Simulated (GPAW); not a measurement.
## TiSi: relaxation of cell and atoms with PBE+D3(BJ)

Crystal: TiSi.

```
CELL_PARAMETERS angstrom
1.81618 -2.11762 0.00000
1.81618 2.11762 0.00000
0.00000 0.00000 3.80393
ATOMIC_POSITIONS crystal
Ti 0.50000 0.50000 0.00000
Si 0.00000 0.00000 0.50000
```

The cell comes from a database or a generator and needn't be the stable form of this composition.

| Property | Result |
| --- | --- |
| Program | GPAW 26.7.0 |
| Task | relaxation of cell and atoms |
| Functional | PBE |
| Dispersion | D3(BJ) |
| Potentials or basis | GPAW PAW data sets (gpaw-data 1.2.1) |
| Cutoff | 600 eV |
| Basis | pw |
| k mesh | 7 × 7 × 5 |
| Occupations | fermi-dirac, width 0.05 eV |
| Spin | no spin polarisation |
| Maxiter | 150 |
| Optimizer | FIRE |
| Fmax | 0.01 eV/Å |
| Max steps | 60 |

The relaxed volume is 13.91 Å³/atom. The relaxed cell is a = 2.727 Å, b = 2.727 Å, c = 3.765 Å, α = 90.00°, β = 90.00°, γ = 96.44° and the space group after relaxing (to 0.05 Å) is Cmmm (No. 65). The energy gained by relaxing is 15.1 meV/atom and the ionic steps are 32. The pressure after relaxing is 0.0 GPa. The band gap on the k mesh is none (metal or under the smearing width) and the dispersion energy per atom is -0.592 eV.

Stress tensor (GPa, compression positive):
```
-0.02  0.00  0.00
 0.00  0.02  0.00
 0.00  0.00 -0.10
```

Step by step:
```tsv
step	energy change (eV)	largest force (eV/Å)	pressure (GPa)	volume (Å³)
1	0.0000	0.0000	-6.39	29.26
2	-0.0089	0.0000	-5.29	29.00
3	-0.0204	0.0000	-3.17	28.55
4	-0.0261	0.0000	-0.33	27.98
5	-0.0228	0.0000	2.51	27.46
6	-0.0233	0.0000	2.37	27.48
7	-0.0243	0.0000	2.10	27.52
8	-0.0255	0.0000	1.72	27.58
9	-0.0268	0.0000	1.25	27.66
10	-0.0279	0.0000	0.72	27.75
11	-0.0289	0.0000	0.17	27.84
12	-0.0294	0.0000	-0.35	27.93
13	-0.0297	0.0000	-0.81	28.00
14	-0.0297	0.0000	-0.80	28.00
15	-0.0297	0.0000	-0.78	28.00
16	-0.0298	0.0000	-0.74	27.99
17	-0.0298	0.0000	-0.70	27.98
18	-0.0298	0.0000	-0.64	27.97
19	-0.0298	0.0000	-0.58	27.96
20	-0.0298	0.0000	-0.51	27.94
21	-0.0299	0.0000	-0.42	27.93
22	-0.0299	0.0000	-0.32	27.91
23	-0.0298	0.0000	-0.20	27.89
24	-0.0298	0.0000	-0.07	27.86
25	-0.0298	0.0000	0.06	27.83
26	-0.0297	0.0000	0.18	27.81
27	-0.0297	0.0000	0.28	27.79
28	-0.0298	0.0000	0.33	27.77
29	-0.0298	0.0000	0.34	27.77
30	-0.0299	0.0000	0.28	27.77
31	-0.0300	0.0000	0.15	27.79
32	-0.0302	0.0000	-0.03	27.82
```

Final structure:
```
CELL_PARAMETERS angstrom
1.81692 -2.03339 0.00000
1.81692 2.03339 0.00000
0.00000 0.00000 3.76472
ATOMIC_POSITIONS crystal
Ti 0.50000 0.50000 0.00000
Si 0.00000 0.00000 0.50000
```

Levels at points of the mesh, in eV from the Fermi level:
```
           k point  band 4  band 5  band 6  band 7  band 8  band 9  band 10  band 11  band 12  band 13
(0.00, 0.00, 0.00)  -32.45  -12.12   -2.60   -1.85   -1.34    1.85     2.39     3.28     5.54     6.13
```

Run time: 2.3 min on 1 thread of Intel(R) Xeon(R) 6975P-C (Granite Rapids), on a shared host, peak memory 0.22 GiB.

Caveat: the real-space grid changes only in steps as the cell moves; pairwise dispersion overbinds metals, which lowers pressure and volume.
